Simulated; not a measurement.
# HfS2 (P-3m1): further runs

The runs below take HfS2 through band structure, single point, equation of state, with LDA+U, PBEsol, RPBE.

All numbers are computed with an electronic-structure code; they aren't measurements. Logs are shortened: lines on timing, memory, paths and dates and some standing lists are left out, and cuts for length are marked.

**Measured values to compare with.**

From “Stress-Tuned Optical Transitions in Layered 1T-MX2 (M= Hf, Zr, Sn; X= S, Se) Crystals”, 2022, arxiv:2210.12074, for a bulk crystal of HfS2: band gap 1.96 eV (indirect).

The results are compared with them further down.

## 1. The structure

Symmetry: P-3m1, No. 164, trigonal system. Conventional cell: a = 3.640 Å, b = 3.640 Å, c = 6.056 Å, α = 90.00°, β = 90.00°, γ = 120.00°. Hf (site symmetry -3m) has 6 S at 2.54 Å as nearest neighbours. S (site symmetry 3m) has 3 Hf at 2.54 Å as nearest neighbours.

The cell is a database's computed one.

## 2. Band structure, LDA+U

input.yaml reads:

```yaml
crystal:
  lattice:
    - [3.63966418, 0.0, 0.0]
    - [-1.81983209, 3.1520416411, 0.0]
    - [0.0, 0.0, 6.05556247]
  atoms:
    - { symbol: Hf, position: [0.0, 0.0, 0.0] }
    - { symbol: S, position: [0.3333333333, 0.6666666667, 0.23604795] }
    - { symbol: S, position: [0.6666666667, 0.3333333333, 0.76395205] }
hamiltonian:
  xc: lda
  pseudopotentials: { kind: paw }
  hubbard: { sites: [{ species: Hf, l: d, u_eff: 3.0 }] }
kpoints:
  mp_grid: { grid: [8, 8, 5] }
  band_path:
    path:
      - [[0.0, 0.0, 0.0], [0.5, 0.0, 0.0], [0.3333333333, 0.3333333333, 0.0], [0.0, 0.0, 0.0], [0.0, 0.0, 0.5], [0.5, 0.0, 0.5], [0.3333333333, 0.3333333333, 0.5], [0.0, 0.0, 0.5]]
      - [[0.5, 0.0, 0.5], [0.5, 0.0, 0.0]]
      - [[0.3333333333, 0.3333333333, 0.0], [0.3333333333, 0.3333333333, 0.5]]
    npoints: 14
scf:
  occupations: { method: fermi_dirac, width: 0.05 }
  n_extra_bands: 7
output:
  forces: true
  stress: true
  eigenvalues: true
  fatbands: true
```

Potentials or basis: built-in PAW.

Run with:

```console
> dft run input.yaml --threads 2 --pin off --max-ram 5120MiB --backend cpu --events-out ev --progress --plain --runs-dir out
```

What it wrote:

```text
Warning: RAYON_NUM_THREADS=2 ignored (pool sized by the plan → 2); use --threads N
Hf: projections on atomic orbitals take those of the free atom [Kr 4d10] 4f14 5s2 5p6 5d2 6s2, of charge +0.00 (hamiltonian.pseudopotentials.projection_atoms); the dataset's partial waves leave at most 4.9e-5 of an orbital's norm unspanned inside its sphere
S: projections on atomic orbitals take those of the free atom [Ne] 3s2 3p4, of charge +0.00 (hamiltonian.pseudopotentials.projection_atoms); the dataset's partial waves leave at most 1.6e-7 of an orbital's norm unspanned inside its sphere
scf.n_extra_bands = 7 over 19 filled bands (N_el = 38.0): the run solves 26 bands
Engine: dft, aarch64-unknown-linux-gnu
Pseudopotentials: kind: paw
Pseudopotential: Hf, paw, valence charge 26, recommended cutoff 420 eV (normal), Hf.paw
Pseudopotential: S, paw, valence charge 6, recommended cutoff 420 eV (normal), S.paw
Functional definition: SPW92
  exchange = slater_x
  correlation = pw_c
Crystal: 3 atoms, lattice volume = 69.472 Å³
Basis set: ecut = 420 eV, 1317 PW (Γ)
Bands: 26, of which v1, the nominal top of the filled ones, is band 19 counted from 1 (18 counted from 0)
Symmetry: 12 space group operations
Space group: P-3m1 (ITA 164), of the structure as read, at distance tolerance 4.1e-5 Å
k-points: 40 of 320
Non-local potential: Hf, projectors of the file, l = 0: 3, l = 1: 2, l = 2: 2, l = 3: 3
Non-local potential: S, projectors of the file, l = 0: 2, l = 1: 2, l = 2: 2
PAW form: soft (Blöchl's): semilocal exchange-correlation on the pseudo side does not see the compensation charge
PAW frozen core: Hf, regenerated for the run's functional, and the local potential with it (the file was generated under x = pbe(κ = 0.804, μ = 0.2195149727645171), c = pbe(β = 0.06672455060314922))
PAW frozen core: S, regenerated for the run's functional, and the local potential with it (the file was generated under x = pbe(κ = 0.804, μ = 0.2195149727645171), c = pbe(β = 0.06672455060314922))
PAW one-centre angular grid: Hf, 590 points (default); XC on 64 Gauss nodes
PAW one-centre angular grid: S, 110 points (default); XC on 64 Gauss nodes
Initial density: superposition of atomic densities (chi_scale 0.1, normalization cell, long waves of neutral atoms under a Hubbard term (reshape's long-wave potential 0.09 eV rms, cloud 2.80 Å wide))
Initial wavefunctions: pseudopotential atomic-orbital guess
Functional: x = slater, c = lda
SCF iter   1: F=—  HF=-17218.792068 eV  |F-HF|=—  |Δ(HF+E_count)|=         —  Δρ=5.06e-2  dr2=4.56e0  ethr=3.10e-3  ⟨swp⟩=6.1  Hψ=4741  notcnv=0
preconditioner: auto → Resta (q_TF=auto, 2.467 Å⁻¹)  ε∞=4.0  [insulator: Δε(μ)=1.030 eV  Ē_g=14.162 eV  σ=0.050 eV  W_gap=1.00  n_scr=22 (ndim 8)  ℏωp=24.4 eV  f_vac=0.062  D(μ)=0.00/eV (n_scr^D=0)  ε∞_Penn≈4.0]
SCF iter   2: F=—  HF=-17217.919889 eV  |F-HF|=—  |Δ(HF+E_count)|=   8.72e-1  Δρ=2.10e-2  dr2=4.32e-1  ethr=3.10e-3  ⟨swp⟩=4.0  Hψ=2383  notcnv=0  defer=70
SCF iter   3: F=—  HF=-17217.825652 eV  |F-HF|=—  |Δ(HF+E_count)|=   9.42e-2  Δρ=9.34e-3  dr2=6.44e-2  ethr=1.14e-3  ⟨swp⟩=2.0  Hψ=1780  notcnv=0  defer=70
SCF iter   4: F=—  HF=-17217.810774 eV  |F-HF|=—  |Δ(HF+E_count)|=   1.49e-2  Δρ=4.25e-3  dr2=9.47e-3  ethr=1.69e-4  ⟨swp⟩=2.1  Hψ=1944  notcnv=0  defer=70
SCF iter   5: F=—  HF=-17217.809962 eV  |F-HF|=—  |Δ(HF+E_count)|=   8.12e-4  Δρ=1.18e-3  dr2=9.10e-4  ethr=2.49e-5  ⟨swp⟩=2.7  Hψ=1491  notcnv=0  defer=70
SCF iter   6: F=—  HF=-17217.809988 eV  |F-HF|=—  |Δ(HF+E_count)|=   2.59e-5  Δρ=2.61e-4  dr2=5.38e-5  ethr=2.40e-6  ⟨swp⟩=2.2  Hψ=1517  notcnv=0  defer=70
SCF iter   7: F=—  HF=-17217.810028 eV  |F-HF|=—  |Δ(HF+E_count)|=   3.98e-5  Δρ=7.30e-5  dr2=5.69e-6  ethr=1.42e-7  ⟨swp⟩=2.0  Hψ=1790  notcnv=0  defer=70
SCF iter   8: F=—  HF=-17217.810031 eV  |F-HF|=—  |Δ(HF+E_count)|=   2.76e-6  Δρ=1.43e-5  dr2=1.79e-7  ethr=1.50e-8  ⟨swp⟩=2.0  Hψ=1554  notcnv=0  defer=70
SCF iter   9: F=-17217.810031 eV  HF=-17217.810031 eV  |F-HF|=2.18e-9  |Δ(HF+E_count)|=   6.60e-8  Δρ=3.41e-6  dr2=1.11e-8  ethr=2.63e-10  ⟨swp⟩=10.7  Hψ=4645  notcnv=0
SCF 1 converged in 9 iterations: F = -17217.810031 eV  dr2 = 1.11e-8
NSCF: frozen V_eff on 129 k-points
SCF converged after 9 iterations
Free energy (F): -17217.810031 eV
Harris-Foulkes:  -17217.810031 eV  (|F-HF|=2.18e-9)
Internal energy: -17217.810031 eV  (E = F + TS)
E sigma→0 (E₀):  -17217.810031 eV
Entropy (-TS):   -0.000000 eV (-0.000 meV/atom)
Fermi energy:    9.058319 eV
--- Per-component energies (eV) ---
  E_band       = -246.534127
  E_kinetic    = 635.072448
  E_local      = -8478.993925  (includes V_loc(G=0)·N_el)
  E_nonlocal   = -1173.210520
  E_hartree    = 3902.335695
  E_xc         = -489.674836
  E_vxc        = -441.487092  (∫ρ·V_xc dr)
  E_hubbard    = 2.712923  (on-site DFT+U / exact-exchange correction)
  E_vhub       = 1.619926  (the Hubbard potential's part of the band-sum identity)
  E_paw        = -7822.511021  (= ΣΔE_a)
  E_vpaw       = 1405.795161  (= ΣTr[D̂ρ^β])
  E_aug_tail   = 0.000002  (compensation charges beyond the density's cutoff)
  E_ewald      = -3796.304433
  E_core_change = 2.763638  (= ΣΔE_core)
  E_smearing   = -0.000000  (= −TS)
  E_closure    = 0.000000  (closes the sum)
  Σ components = -17217.810031   (vs F -17217.810031, Δ=0.00e0)
--- Forces (eV/Å), atoms counted from 1 ---
  atom   1  Hf     0.00000000     0.00000000     0.00000000
  atom   2  S      0.00000000    -0.00000000    -0.01890177
  atom   3  S      0.00000000     0.00000000     0.01890177
  max |Σ_I F_I| component: 1.58e-30 eV/Å
--- Stress (GPa, compression-positive) ---
       -0.866416       0.000000       0.000000
        0.000000      -0.866416       0.000000
        0.000000       0.000000      -1.392807
  P = ⅓ Tr σ = -1.0419 GPa (-10.419 kbar)
--- Band table (eV; the first three rows and the last of 40) ---
  k-point 0: bands = ["-54.1873", "-22.8553", "-22.7496", "-22.7496", "-4.7236", "-4.2785", "-4.2070", "-4.1778", "-4.1778", "-4.1728", "-4.1728", "-4.1589", "-2.8848", "3.8704", "5.5751", "5.5751", "8.2565", "8.2747", "8.2747", "10.6839", "10.6839", "11.1738", "13.4202", "13.8344", "13.8344", "13.9121"]
  k-point 1: bands = ["-54.1867", "-22.8554", "-22.7496", "-22.7496", "-4.6729", "-4.2817", "-4.2070", "-4.1778", "-4.1778", "-4.1728", "-4.1728", "-4.1589", "-2.9734", "4.1220", "5.5838", "5.5838", "7.7153", "8.2435", "8.2435", "10.6745", "10.6745", "11.3079", "13.8623", "13.9377", "13.9377", "14.0996"]
  k-point 2: bands = ["-54.1856", "-22.8554", "-22.7496", "-22.7496", "-4.5752", "-4.2912", "-4.2070", "-4.1778", "-4.1778", "-4.1728", "-4.1728", "-4.1589", "-3.1266", "4.6734", "5.5980", "5.5980", "6.8206", "8.1936", "8.1936", "10.6591", "10.6591", "11.4138", "14.1174", "14.1174", "14.1869", "15.1009"]
  k-point 39: bands = ["-54.1816", "-22.8993", "-22.8483", "-22.8158", "-4.2240", "-4.1972", "-4.1961", "-4.1839", "-4.1837", "-4.1798", "-4.1595", "-3.1074", "-2.9337", "4.1303", "4.7974", "5.2346", "6.0923", "6.4692", "6.7927", "11.1203", "12.0481", "12.2682", "13.8331", "14.7448", "15.7592", "16.2650"]
Occupation matrices written to <dir>
```

Wall time 6.5 s (2 threads of Arm Neoverse V2, shared host); peak memory 0.45 GiB.

What came out:

```yaml
Free_energy: -17217.8100 eV
Pressure: -1.0 GPa
Largest_force: 0.019 eV/Å
Band_gap_on_the_k_mesh: 1.47 eV, indirect (least direct gap 2.17 eV)
Band_gap_along_the_path: 1.45 eV, indirect (least direct gap 2.24 eV)
```

Forces in eV/Å, atoms in the order of the input:
```
Hf   0.000  0.000  0.000
S    0.000  0.000 -0.019
S    0.000  0.000  0.019
```

Stress tensor (GPa, compression positive):
```
-0.87  0.00  0.00
 0.00 -0.87  0.00
 0.00  0.00 -1.39
```

Levels at the corners of the path, in eV from the valence-band top:
```
point  band 17  band 18  band 19  band 20  band 21  band 22
    Γ    -0.08    -0.06    -0.06     2.35     2.35     2.84
    M    -2.31    -1.81    -1.30     1.58     4.22     4.30
    K    -2.03    -2.03    -1.71     2.95     3.93     3.93
    Γ    -0.08    -0.06    -0.06     2.35     2.35     2.84
    A    -1.69    -0.15    -0.15     2.32     2.32     3.09
    L    -2.25    -1.12    -0.93     1.45     4.27     4.27
    H    -2.13    -1.77    -1.77     3.12     3.64     3.64
    A    -1.69    -0.15    -0.15     2.32     2.32     3.09
    L    -2.25    -1.12    -0.93     1.45     4.27     4.27
    M    -2.31    -1.81    -1.30     1.58     4.22     4.30
    K    -2.03    -2.03    -1.71     2.95     3.93     3.93
    H    -2.13    -1.77    -1.77     3.12     3.64     3.64
```

Eigenvalues of the final occupation matrices:
| site | spin | trace | eigenvalues |
| --- | --- | --- | --- |
| site 1 | 1 | 1.27 | 0.17 0.18 0.18 0.37 0.37 |

Caveat: spin-orbit coupling is left out, which moves the levels of the heavy elements; the PAW data sets come from PBE, with cores solved anew for the run's functional, which leaves a small shift of forces and pressure.

## 3. Band structure, PBEsol

input.yaml: that of step 2 with these lines changed.

```diff
@@ -10,5 +10,4 @@
 hamiltonian:
-  xc: lda
+  xc: pbesol
   pseudopotentials: { kind: paw }
-  hubbard: { sites: [{ species: Hf, l: d, u_eff: 3.0 }] }
 kpoints:
@@ -28,2 +27,6 @@
   eigenvalues: true
-  fatbands: true
+  fatbands: false
+  write_density: true
+  write_potential: true
+  elf: true
+  volumetric_format: npy
```

Potentials or basis: built-in PAW.

Run with:

```console
> dft run input.yaml --threads 2 --pin off --max-ram 5120MiB --backend cpu --events-out ev --progress --plain --runs-dir out
```

Run time: 4.2 s. Hardware: 2 threads of Arm Neoverse V2, shared host; peak memory 0.4 GiB.

It converged, with:

| Quantity | Value |
| --- | --- |
| Free energy | -17372.5600 eV |
| Pressure | -1.5 GPa |
| Largest force | 0.014 eV/Å |
| Band gap on the k mesh | 1.11 eV, indirect (least direct gap 1.83 eV) |
| Band gap along the path | 1.09 eV, indirect (least direct gap 1.89 eV) |

Forces on the atoms (eV/Å):
```
Hf   0.000  0.000  0.000
S    0.000  0.000 -0.014
S    0.000  0.000  0.014
```

Stress tensor (GPa, compression positive):
```
-2.03  0.00  0.00
 0.00 -2.03  0.00
 0.00  0.00 -0.35
```

Levels at the corners of the path, in eV from the valence-band top:
```tsv
point	band 16	band 17	band 18	band 19	band 20	band 21	band 22	band 23
Γ	-2.79	-0.06	-0.03	-0.03	1.94	1.94	2.62	5.32
M	-2.47	-2.43	-1.78	-1.25	1.24	3.99	3.99	6.26
K	-3.51	-2.06	-2.06	-1.65	2.53	3.68	3.68	5.66
Γ	-2.79	-0.06	-0.03	-0.03	1.94	1.94	2.62	5.32
A	-2.76	-1.64	-0.12	-0.12	1.91	1.91	2.87	5.86
L	-2.58	-2.31	-1.07	-0.92	1.09	3.98	4.03	5.69
H	-3.66	-2.07	-1.78	-1.78	2.70	3.38	3.38	6.17
A	-2.76	-1.64	-0.12	-0.12	1.91	1.91	2.87	5.86
L	-2.58	-2.31	-1.07	-0.92	1.09	3.98	4.03	5.69
M	-2.47	-2.43	-1.78	-1.25	1.24	3.99	3.99	6.26
K	-3.51	-2.06	-2.06	-1.65	2.53	3.68	3.68	5.66
H	-3.66	-2.07	-1.78	-1.78	2.70	3.38	3.38	6.17
```

Caveat: spin-orbit coupling is left out, which moves the levels of the heavy elements; this functional lacks dispersion, which binds the layers, so the pressure and a relaxed spacing across them are unreliable; the PAW data sets come from PBE, with cores solved anew for the run's functional, which leaves a small shift of forces and pressure.

## 4. Single point, RPBE, 21.77 Å³/atom (volume scaled by 0.94)

input.yaml reads:

```yaml
crystal:
  lattice:
    - [3.5653644711, 0.0, 0.0]
    - [-1.7826822356, 3.0876962057, 0.0]
    - [0.0, 0.0, 5.9319448761]
  atoms:
    - { symbol: Hf, position: [0.0, 0.0, 0.0] }
    - { symbol: S, position: [0.3333333333, 0.6666666667, 0.23604795] }
    - { symbol: S, position: [0.6666666667, 0.3333333333, 0.76395205] }
hamiltonian:
  xc: rpbe
  pseudopotentials: { kind: paw }
kpoints:
  mp_grid: { grid: [8, 8, 5] }
scf:
  occupations: { method: fermi_dirac, width: 0.05 }
output:
  forces: true
  stress: true
  eigenvalues: true
  write_density: true
  write_potential: true
  elf: true
  volumetric_format: npy
```

Potentials or basis: built-in PAW.

Run with:

```console
> dft run input.yaml --threads 2 --pin off --max-ram 5120MiB --backend cpu --events-out ev --progress --plain --runs-dir out
```

What it wrote:

```text
Warning: RAYON_NUM_THREADS=2 ignored (pool sized by the plan → 2); use --threads N
[... 4 set-up lines as earlier in the session ...]
Functional definition: RPBE
  parameter kappa = 0.804
  parameter beta = 0.06672455060314922
  exchange = rpbe_x(kappa = kappa, mu = beta*pi^2/3)
  correlation = pbe_c(beta = beta)
Crystal: 3 atoms, lattice volume = 65.303 Å³
Basis set: ecut = 420 eV, 1285 PW (Γ), exchange–correlation on 48×48×80 points (8 copies of the dense FFT grid, shifted against one another)
Bands: 23, of which v1, the nominal top of the filled ones, is band 19 counted from 1 (18 counted from 0)
[... 1 set-up line as earlier in the session ...]
Space group: P-3m1 (ITA 164), of the structure as read, at distance tolerance 4.0e-5 Å
k-points: 40 of 320
[... 7 set-up lines as earlier in the session ...]
Initial density: superposition of atomic densities (neutral atoms: chi_scale 0, normalization atom), corrected by the library's trained network
[... 1 set-up line as earlier in the session ...]
Functional: x = rpbe, c = pbe(β = 0.06672455060314922)
SCF iter   1: F=—  HF=-17549.347813 eV  |F-HF|=—  |Δ(HF+E_count)|=         —  Δρ=2.80e-3  dr2=3.83e-3  ethr=1.77e-3  ⟨swp⟩=5.9  Hψ=3955  notcnv=0
preconditioner: auto → Resta (q_TF=auto, 2.493 Å⁻¹)  ε∞=5.5  [insulator: Δε(μ)=1.208 eV  Ē_g=11.914 eV  σ=0.050 eV  W_gap=1.00  n_scr=22 (ndim 8)  ℏωp=25.2 eV  f_vac=0.094  D(μ)=0.00/eV (n_scr^D=0)  ε∞_Penn≈5.5]
SCF iter   2: F=—  HF=-17549.346100 eV  |F-HF|=—  |Δ(HF+E_count)|=   1.71e-3  Δρ=1.59e-3  dr2=1.06e-3  ethr=1.01e-5  ⟨swp⟩=2.0  Hψ=1779  notcnv=0
SCF iter   3: F=—  HF=-17549.346973 eV  |F-HF|=—  |Δ(HF+E_count)|=   8.73e-4  Δρ=4.67e-4  dr2=1.36e-4  ethr=2.79e-6  ⟨swp⟩=2.1  Hψ=1218  notcnv=0
SCF iter   4: F=—  HF=-17549.347030 eV  |F-HF|=—  |Δ(HF+E_count)|=   5.69e-5  Δρ=1.74e-4  dr2=2.30e-5  ethr=3.57e-7  ⟨swp⟩=2.0  Hψ=1671  notcnv=0
SCF iter   5: F=—  HF=-17549.346987 eV  |F-HF|=—  |Δ(HF+E_count)|=   4.36e-5  Δρ=7.72e-5  dr2=5.09e-6  ethr=6.05e-8  ⟨swp⟩=2.0  Hψ=1603  notcnv=0
SCF iter   6: F=—  HF=-17549.346997 eV  |F-HF|=—  |Δ(HF+E_count)|=   1.07e-5  Δρ=2.79e-5  dr2=1.28e-6  ethr=1.34e-8  ⟨swp⟩=2.0  Hψ=1520  notcnv=0
SCF iter   7: F=—  HF=-17549.346999 eV  |F-HF|=—  |Δ(HF+E_count)|=   1.81e-6  Δρ=1.16e-5  dr2=3.14e-7  ethr=3.37e-9  ⟨swp⟩=2.0  Hψ=1518  notcnv=0
SCF iter   8: F=-17549.346999 eV  HF=-17549.346999 eV  |F-HF|=5.28e-9  |Δ(HF+E_count)|=   1.72e-7  Δρ=1.55e-6  dr2=2.68e-9  ethr=2.63e-10  ⟨swp⟩=9.9  Hψ=6997  notcnv=0
SCF 1 converged in 8 iterations: F = -17549.346999 eV  dr2 = 2.68e-9
SCF converged after 8 iterations
Free energy (F): -17549.346999 eV
Harris-Foulkes:  -17549.346999 eV  (|F-HF|=5.28e-9)
Internal energy: -17549.346999 eV  (E = F + TS)
E sigma→0 (E₀):  -17549.346999 eV
Entropy (-TS):   -0.000001 eV (-0.000 meV/atom)
Fermi energy:    10.014102 eV
--- Per-component energies (eV) ---
  E_band       = -190.597632
  E_kinetic    = 639.782591
  E_local      = -8348.203611  (includes V_loc(G=0)·N_el)
  E_nonlocal   = -1188.760851
  E_hartree    = 3867.286931
  E_xc         = -496.957802
  E_vxc        = -443.155845  (∫ρ·V_xc dr)
  E_paw        = -8146.818375  (= ΣΔE_a)
  E_vpaw       = 1415.167845  (= ΣTr[D̂ρ^β])
  E_aug_tail   = 0.000002  (compensation charges beyond the density's cutoff)
  E_ewald      = -3875.416770
  E_core_change = -0.259113  (= ΣΔE_core)
  E_smearing   = -0.000001  (= −TS)
  E_closure    = -0.000000  (closes the sum)
  Σ components = -17549.346999   (vs F -17549.346999, Δ=0.00e0)
--- Forces (eV/Å), atoms counted from 1 ---
  atom   1  Hf     0.00000000     0.00000000     0.00000000
  atom   2  S      0.00000000    -0.00000000     1.15817106
  atom   3  S     -0.00000000     0.00000000    -1.15817106
  max |Σ_I F_I| component: 2.22e-16 eV/Å
--- Stress (GPa, compression-positive) ---
       11.403363       0.000000       0.000000
        0.000000      11.403363      -0.000000
        0.000000      -0.000000      11.007967
  P = ⅓ Tr σ = 11.2716 GPa (112.716 kbar)
--- Band table (eV; the first three rows and the last of 40) ---
  k-point 0: bands = ["-52.3549", "-21.0898", "-20.9481", "-20.9481", "-3.9226", "-2.5884", "-2.2793", "-2.2664", "-2.2664", "-2.2513", "-2.2513", "-2.2358", "-1.7309", "4.5839", "6.4380", "6.4380", "9.3369", "9.4035", "9.4035", "11.4818", "11.4818", "12.2520", "15.2561"]
  k-point 1: bands = ["-52.3549", "-21.0899", "-20.9481", "-20.9481", "-3.8685", "-2.6221", "-2.2793", "-2.2664", "-2.2664", "-2.2512", "-2.2512", "-2.2358", "-1.8040", "4.8567", "6.4473", "6.4473", "8.7919", "9.3691", "9.3691", "11.4700", "11.4700", "12.4311", "15.3753"]
  k-point 2: bands = ["-52.3549", "-21.0900", "-20.9481", "-20.9481", "-3.7665", "-2.6971", "-2.2794", "-2.2664", "-2.2664", "-2.2512", "-2.2512", "-2.2358", "-1.9117", "5.4330", "6.4626", "6.4626", "7.8922", "9.3143", "9.3143", "11.4506", "11.4506", "12.5940", "15.5838"]
  k-point 39: bands = ["-52.3452", "-21.1499", "-21.0822", "-21.0340", "-2.5121", "-2.4983", "-2.2680", "-2.2651", "-2.2632", "-2.2584", "-2.2462", "-2.0684", "-1.8614", "5.0415", "5.6433", "6.1647", "7.1253", "7.4389", "7.8126", "12.0049", "13.1123", "13.3613", "15.3752"]
```

rho_z.tsv:

```text
# z_ang	rho[e/angstrom^3]
# format = dft-planar-average/11
# lattice	3.565364471	0.000000000	0.000000000
# lattice	-1.782682236	3.087696206	0.000000000
# lattice	0.000000000	0.000000000	5.931944876
# sites	3
# site	72	0.000000000	0.000000000	0.000000000
# site	16	-0.000000000	2.058464137	1.400223428
# site	16	1.782682236	1.029232069	4.531721449
0.000000	2.502297e0
0.148299	2.300206e0
0.296597	1.799865e0
0.444896	1.235781e0
0.593194	8.042982e-1
0.741493	5.652742e-1
[... 32 lines left out ...]
5.635348	1.799865e0
5.783646	2.300206e0
```

v_z.tsv:

```text
# z_ang	v_es[eV]	v_tot[eV]
# format = dft-planar-average/11
# xc	rpbe
# density_cutoff_ev	1680
# datasets	Hf=:simpson_from_first_knot:soft:shift=426175	S=:simpson_from_first_knot:soft:shift=436211
# lattice	3.565364471	0.000000000	0.000000000
# lattice	-1.782682236	3.087696206	0.000000000
# lattice	0.000000000	0.000000000	5.931944876
# sites	3
# site	72	0.000000000	0.000000000	0.000000000
# site	16	-0.000000000	2.058464137	1.400223428
# site	16	1.782682236	1.029232069	4.531721449
0.000000	-1.046460e0	-1.430467e1
0.148299	-8.771893e-1	-1.399139e1
0.296597	-3.520808e-1	-1.309813e1
0.444896	5.369198e-1	-1.177921e1
0.593194	1.539637e0	-1.042219e1
0.741493	2.200842e0	-9.471506e0
[... 32 lines left out ...]
5.635348	-3.520808e-1	-1.309813e1
5.783646	-8.771893e-1	-1.399139e1
```

Run time: 2 s. Hardware: 2 threads of Arm Neoverse V2, shared host; peak memory 0.36 GiB.

Results:

* Free energy: -17549.3470 eV
* Pressure: 11.3 GPa
* Largest force: 1.158 eV/Å
* Band gap on the k mesh: 1.19 eV, indirect (least direct gap 1.95 eV)

Caveat: odd divisions of the mesh miss points on the zone boundary, where band edges often lie, so the gap on the mesh can be too wide; spin-orbit coupling is left out, which moves the levels of the heavy elements; this functional lacks dispersion, which binds the layers, so the pressure and a relaxed spacing across them are unreliable; the PAW data sets come from PBE, with cores solved anew for the run's functional, which leaves a small shift of forces and pressure; forces of over 1 eV/Å show positions far from the minimum, so gaps and moduli don't describe the material at rest.

(Continued in part 2 of 2.)
